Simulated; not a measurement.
# HgI: response to strain, part 2 of 2

Aim: deform HgI (equal xx and yy strain of +2 %) and compute stress, forces and field gradients with LAPW, PAW and all-electron datasets made for the crystal.

DFT LDA; a database cell (COD). «Crystal datasets» are all-electron PAW datasets made for this crystal.

## (5) Datasets made for this crystal

The input, input.yaml:

```yaml
crystal:
  lattice:
    - [-2.5092, 2.5092, 5.805]
    - [2.5092, -2.5092, 5.805]
    - [2.5092, 2.5092, -5.805]
  atoms:
    - { symbol: Hg, position: [0.116, 0.116, 0.0] }
    - { symbol: Hg, position: [0.884, 0.884, 0.0] }
    - { symbol: I, position: [0.347, 0.347, 0.0] }
    - { symbol: I, position: [0.653, 0.653, 0.0] }
kpoints:
  mp_grid: { grid: [8, 8, 8] }
scf:
  occupations: { method: fermi_dirac, width: 0.02 }
hamiltonian:
  xc: lda
  pseudopotentials: { kind: all_electron, datasets: crystal }
output:
  forces: true
  stress: true
  eigenvalues: true
  efg: { contact_densities: true }
```

Launch:

```bash
> dft run input.yaml --threads 1 --pin off --max-ram 4096MiB --backend cpu --events-out ev --progress --plain --runs-dir out
```

The log of the run:

```text
hamiltonian.pseudopotentials.datasets: crystal makes datasets for this crystal and solves the spheres of its atoms anew in each pass: cutoff 260.0 eV, the density's 1040.0 eV; for an error of 0.50 meV an atom under PBE, 2.0 meV for the cell; an energy difference from a run of another recipe may be off by several times the error for the cell, under r2SCAN by more, where some 0.1 meV an atom stays at smaller errors; I in spheres of 1.334 Å, 7 of its electrons in bands, 10 on its site; Hg in spheres of 1.344 Å, 12 of its electrons in bands, 8 on its site; only band paths and densities of states list, in semicore columns, the levels of the semicore shells that are solved separately: 4d of I, 5s of Hg, 5p of Hg
I, Hg: output.efg is read without spin–orbit coupling, which moves field gradients at and beside such atoms by some per cent and up to a factor of two; PAW files take it under magnetization.noncollinear and magnetization.spin_orbit
Engine: dft
Pseudopotentials: kind: all_electron
Pseudopotential: Hg, paw, valence charge 20, recommended cutoff 260 eV (normal), Koelling and Harmon's equation, gaussian nucleus
Pseudopotential: I, paw, valence charge 17, recommended cutoff 260 eV (normal), Koelling and Harmon's equation, gaussian nucleus
Functional definition: SPW92
  exchange = slater_x
  correlation = pw_c
Crystal: 4 atoms, lattice volume = 146.195 Å³
Basis set: ecut = 260 eV, 1387 PW (Γ)
Bands: 23, of which v1, the nominal top of the filled ones, is band 19 counted from 1 (18 counted from 0)
Symmetry: 16 space group operations
Space group: I4/mmm (ITA 139), of the structure as read, at distance tolerance 5.3e-5 Å
k-points: 59 of 512
Non-local potential: Hg, projectors of the file, l = 0: 1, l = 1: 1, l = 2: 2
Non-local potential: I, projectors of the file, l = 0: 1, l = 1: 1
PAW form: soft (Blöchl's): semilocal exchange-correlation on the pseudo side does not see the compensation charge
PAW one-centre angular grid: Hg, 590 points (default); XC on its mesh's 1805 points in the sphere
PAW one-centre angular grid: I, 110 points (default); XC on its mesh's 1849 points in the sphere
Initial density: superposition of atomic densities (neutral atoms: chi_scale 0, normalization atom)
Initial wavefunctions: pseudopotential atomic-orbital guess
Functional: x = slater, c = lda
iter 1 solved again at ethr=4.11e-3 eV; its pass at ethr=1.00e-1 eV (dr2=1.56e0 eV) is discarded
SCF iter   1: F=—  HF=-1454049.281937 eV  |F-HF|=—  |Δ(HF+E_count)|=         —  Δρ=2.26e-2  dr2=1.47e0  ethr=4.11e-3  ⟨swp⟩=5.3  Hψ=7403  notcnv=0
preconditioner: auto → Resta (q_TF=auto, 2.180 Å⁻¹)  ε∞=5.8  [insulator: Δε(μ)=1.906 eV  Ē_g=8.597 eV  σ=0.020 eV  W_gap=1.00  n_scr=32 (ndim 8)  ℏωp=18.9 eV  f_vac=0.024  D(μ)=0.00/eV (n_scr^D=0)  ε∞_Penn≈5.8]
SCF iter   2: F=—  HF=-1454048.853339 eV  |F-HF|=—  |Δ(HF+E_count)|=   4.29e-1  Δρ=1.02e-2  dr2=2.82e-1  ethr=3.88e-3  ⟨swp⟩=3.0  Hψ=2930  notcnv=0
iter 3 solved again at ethr=2.77e-5 eV; its pass at ethr=7.43e-4 eV (dr2=1.05e-2 eV) is discarded
SCF iter   3: F=—  HF=-1454048.746926 eV  |F-HF|=—  |Δ(HF+E_count)|=   1.06e-1  Δρ=2.54e-3  dr2=1.06e-2  ethr=2.77e-5  ⟨swp⟩=2.4  Hψ=6509  notcnv=0  defer=5
SCF iter   4: F=—  HF=-1454048.744092 eV  |F-HF|=—  |Δ(HF+E_count)|=   2.83e-3  Δρ=1.52e-3  dr2=2.91e-3  ethr=2.77e-5  ⟨swp⟩=3.1  Hψ=3144  notcnv=0  defer=3
SCF iter   5: F=—  HF=-1454048.744033 eV  |F-HF|=—  |Δ(HF+E_count)|=   5.87e-5  Δρ=3.14e-4  dr2=2.04e-4  ethr=7.65e-6  ⟨swp⟩=3.0  Hψ=3228  notcnv=0  defer=2
SCF iter   6: F=—  HF=-1454048.743964 eV  |F-HF|=—  |Δ(HF+E_count)|=   6.97e-5  Δρ=8.70e-5  dr2=1.50e-5  ethr=5.36e-7  ⟨swp⟩=3.0  Hψ=3040  notcnv=0  defer=2
SCF iter   7: F=—  HF=-1454048.743967 eV  |F-HF|=—  |Δ(HF+E_count)|=   3.33e-6  Δρ=5.36e-5  dr2=5.35e-6  ethr=3.94e-8  ⟨swp⟩=2.9  Hψ=2653  notcnv=0  defer=1
SCF iter   8: F=—  HF=-1454048.743968 eV  |F-HF|=—  |Δ(HF+E_count)|=   7.91e-7  Δρ=1.52e-5  dr2=3.77e-7  ethr=1.41e-8  ⟨swp⟩=3.0  Hψ=3097  notcnv=0  defer=1
SCF iter   9: F=-1454048.743968 eV  HF=-1454048.743968 eV  |F-HF|=3.49e-9  |Δ(HF+E_count)|=   2.44e-8  Δρ=4.36e-6  dr2=3.50e-8  ethr=9.93e-10  ⟨swp⟩=3.0  Hψ=2675  notcnv=0  defer=1
SCF 1 converged in 9 iterations: F = -1454048.743965 eV  dr2 = 3.50e-8
  Residual-converged pass: ⟨swp⟩=3.7  Hψ=3524  notcnv=0  max |occ|·‖R‖ = 6.6e-6 eV (tolerance 6.7e-6 eV)  dr2=3.41e-8  dr2_onsite=1.33e-8  max |Δocc| = 0.0e0
SCF converged after 9 iterations
Free energy (F): -1454048.743965 eV
Harris-Foulkes:  -1454048.743965 eV  (|F-HF|=3.49e-9)
Internal energy: -1454048.743965 eV  (E = F + TS)
E sigma→0 (E₀):  -1454048.743965 eV
Past the cutoff: the bands carry plane waves up to 1.75 times it, of which those up to 1.5 times it add -0.000283 eV an atom, each by itself; the spheres take 0.000512 eV an atom off the energy for waves past 1.75 times it
By the cutoff:   a pressure is off by up to 0.007 GPa (1.2 times the spheres' own share and the shells' term, over an atom's volume, and 0.004 GPa: a bound that held against runs at twice the plane waves)
Past the cutoffs: a stress includes 0.0007 GPa for waves and charges beyond them, in addition to the slope of what the spheres take
In the spheres:  the bands' charges fall short by 1.4e-6 e at most (sound up to 1e-3), those of shells solved beside the bands by 2.3e-7 e (sound up to 5e-4)
Fermi energy:    8.942649 eV
--- Per-component energies (eV) ---
  The terms above E_closure are by the made datasets' own strengths, without shells solved beside the bands.
--- Forces (eV/Å), atoms counted from 1 ---
  atom   1  Hg     0.00000000    -0.00000000    -0.84390821
  atom   2  Hg    -0.00000000    -0.00000000     0.84390821
  atom   3  I     -0.00000000     0.00000000     0.20928625
  atom   4  I      0.00000000     0.00000000    -0.20928625
  max |Σ_I F_I| component: 4.72e-16 eV/Å
--- Stress (GPa, compression-positive) ---
       -1.727084      -0.000000      -0.000000
       -0.000000      -1.727084       0.000000
       -0.000000       0.000000      -2.296892
  P = ⅓ Tr σ = -1.9170 GPa (-19.170 kbar)
  It holds what live shells' own plane waves past their cutoff add
--- PAW observables at the nuclei: V_zz in 10²¹ V/m², potentials from the cell's mean, atoms counted from 1 ---
  atom   1  Hg V_zz =   -43.542990   η = 0.0000   by run symmetry: allowed
            electrostatic potential = -16780.745180 V   contact ρ = 14066320.957661 e/Å³
  atom   2  Hg V_zz =   -43.542990   η = 0.0000   by run symmetry: allowed
            electrostatic potential = -16780.745180 V   contact ρ = 14066320.957661 e/Å³
  atom   3  I  V_zz =   +52.721023   η = 0.0000   by run symmetry: allowed
            electrostatic potential = -8884.178580 V   contact ρ = 1597439.071772 e/Å³
  atom   4  I  V_zz =   +52.721023   η = 0.0000   by run symmetry: allowed
            electrostatic potential = -8884.178580 V   contact ρ = 1597439.071772 e/Å³
--- Band table (eV; the first three rows and the last of 59) ---
  k-point 0: bands = ["-4.0736", "-3.2797", "1.2487", "2.2112", "2.2112", "2.7269", "2.7462", "2.8649", "2.8839", "2.8839", "2.9096", "3.1877", "4.8882", "5.2921", "5.5261", "6.7654", "6.7654", "7.3147", "7.3147", "11.3377"]
  k-point 1: bands = ["-4.0268", "-3.3012", "1.2527", "2.1886", "2.2093", "2.7079", "2.7542", "2.8396", "2.8438", "2.9043", "2.9543", "3.1569", "4.6387", "5.1414", "5.5926", "6.6539", "7.2497", "7.2584", "7.6829", "11.3459"]
  k-point 2: bands = ["-3.9152", "-3.3583", "1.2591", "2.1394", "2.2053", "2.6947", "2.7759", "2.8137", "2.8222", "2.9263", "3.0003", "3.1140", "4.3375", "5.0973", "5.8285", "6.3996", "7.0758", "7.4645", "7.9296", "11.4038"]
  k-point 58: bands = ["-3.7604", "-3.6126", "1.2279", "2.1342", "2.1342", "2.7091", "2.7652", "2.7787", "2.8702", "2.9026", "3.0438", "3.0438", "4.1500", "5.8754", "6.2185", "6.2185", "7.3249", "7.7607", "7.7607", "10.6677"]
```

Wall time 16 s (1 thread of Intel Xeon 6975P-C (Granite Rapids), shared host); peak memory 0.82 GiB.

In short: pressure -1.92 GPa; gap on the k mesh 1.64 eV; largest force 0.844 eV/Å; Vzz Hg1 -43.5 (η = 0.00), I3 52.7 (η = 0.00) (10²¹ V/m²).

## (6) Side by side

Stress (GPa, compression positive):

| method | xx | yy | zz | yz | xz | xy |
| --- | --- | --- | --- | --- | --- | --- |
| LAPW | -1.73 | -1.73 | -2.30 | 0.00 | 0.00 | 0.00 |
| PAW | -1.73 | -1.73 | -2.30 | 0.00 | 0.00 | 0.00 |
| crystal datasets | -1.73 | -1.73 | -2.30 | 0.00 | 0.00 | 0.00 |

Forces (eV/Å):

| atom | LAPW x | LAPW y | LAPW z | PAW x | PAW y | PAW z | crystal datasets x | crystal datasets y | crystal datasets z |
| --- | --- | --- | --- | --- | --- | --- | --- | --- | --- |
| Hg1 | 0.000 | 0.000 | -0.844 | 0.000 | 0.000 | -0.844 | 0.000 | 0.000 | -0.844 |
| Hg2 | 0.000 | 0.000 | 0.844 | 0.000 | 0.000 | 0.844 | 0.000 | 0.000 | 0.844 |
| I3 | 0.000 | 0.000 | 0.209 | 0.000 | 0.000 | 0.209 | 0.000 | 0.000 | 0.209 |
| I4 | 0.000 | 0.000 | -0.209 | 0.000 | 0.000 | -0.209 | 0.000 | 0.000 | -0.209 |

```
          method  pressure (GPa)  gap on the k mesh (eV)  largest force (eV/Å)  Vzz Hg1 (10²¹ V/m²)  Vzz I3 (10²¹ V/m²)  SCF cycles, by the record's count
            LAPW           -1.92                    1.64                 0.844                    –                   –                                  9
             PAW           -1.92                    1.64                 0.844               -43.87               52.15                                  7
crystal datasets           -1.92                    1.64                 0.844               -43.54               52.72                                  9
```

## (7) Outcome

The summary covers parts 1 to 2.

```
                                 quantity                                              value
                                 pressure  LAPW -1.92, PAW -1.92, crystal datasets -1.92 GPa
largest shear or deviatoric stress (LAPW)                                           0.38 GPa
```

In words: The largest part of the stress beyond the pressure is 0.38 GPa in size, in the zz component; the atoms are carried along and not relaxed. No run of the undeformed cell stands beside it, so pressure and stress hold what the given cell had before the change, as far as its symmetry allows. PAW: stress within 0.01 GPa of LAPW, forces within 1 meV/Å. Crystal datasets: stress within 0.01 GPa of LAPW, forces within 1 meV/Å. Spin-orbit coupling is left out, though the cell holds Hg; in elements this heavy it can shift bands and gaps by tenths of an eV.

These are semilocal Kohn-Sham gaps, which aren't the measured quantity. Such gaps usually fall short of the measured ones; spin-orbit coupling, left out here, narrows gaps with Hg, I, so the two errors partly cancel.
